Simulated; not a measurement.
The cell is LuCuTe₂ (P-3m1) from a database of computed structures; cell and atoms were relaxed with r2SCAN. Space group P-3m1 (No. 164), trigonal; conventional cell a = 4.193 Å, c = 6.633 Å, 25.25 Å³ an atom. Lu has 6 Te at 3.01 Å; Cu has 6 Te at 2.86 Å; Te has 3 Cu at 2.86 Å and 3 Lu at 3.01 Å.

```
CELL_PARAMETERS angstrom
4.19328 0.00000 0.00000
-2.09664 3.63149 0.00000
0.00000 0.00000 6.63306
ATOMIC_POSITIONS crystal
Lu 0.00000 0.00000 0.00000
Cu 0.00000 0.00000 0.50000
Te 0.33333 0.66667 0.27078
Te 0.66667 0.33333 0.72922
```

The questions ask for values computed with an electronic-structure code on this geometry. No magnetic order and no zero-point or thermal motion.

Given (12×12×4 mesh): The PBE gap is indirect, 0.27 eV (A to L–M (0.20 of the way from L)), below the direct gap of 0.84 eV at L.

(1) Estimate the gap with PBE+SOC on 12×12×4.

(2) Estimate the gap with HSE06 on 6×6×4.

(3) What does PBE0 give for the gap (6×6×4 mesh)?

Results:

(1) The PBE+SOC gap is indirect, 0.05 eV (A to k = (0, -0.495, 0.393)), below the direct gap of 0.67 eV at L. (With 0.02 eV of smearing so small a gap leaves both edges partly filled, and it could close between the points sampled.) The gap differs by -0.22 eV from PBE's.

(2) With HSE06 the valence top lies at A and the conduction bottom at k = (0, -0.495, 0.393), 1.01 eV higher; the smallest vertical gap, at L, is 1.70 eV. The gap differs by +0.74 eV from PBE's.

(3) The PBE0 gap is indirect, 1.61 eV (A to k = (0, -0.495, 0.393)), below the direct gap of 2.31 eV at L. The gap differs by +1.34 eV from PBE's.

Only the levels marked +SOC include spin-orbit coupling.

Where an edge lies off the special points, it is a point of the mesh or the k point where a search put PBE's edge or least direct gap, reused for the other functionals, whose own edges may lie a little apart; PBE's own value is read along its path and can be a few hundredths of an eV high.

Coordinates of k points refer to the reciprocal vectors of the primitive cell of the runs.

The meshes of the hybrids are coarse, so their gaps aren't converged to the digits shown.

Time and hardware: 6 timed runs behind this (inputs of 4 atoms) took 17 s to 4.5 min of wall time each (median 81 s), on 2 threads of Arm Neoverse V2. Among them: PBE band structure, 17 s; PBE relaxation, 17 s; r2SCAN relaxation, 45 s; HSE06 single point, 4.4 min; PBE0 single point, 4.5 min. Launch command: `dft run input.yaml --threads 2 --pin off --max-ram 2211MiB --backend cpu --events-out ev --progress --plain --runs-dir out`. This isn't a like-for-like benchmark. The hosts were shared, and the program was a development build.
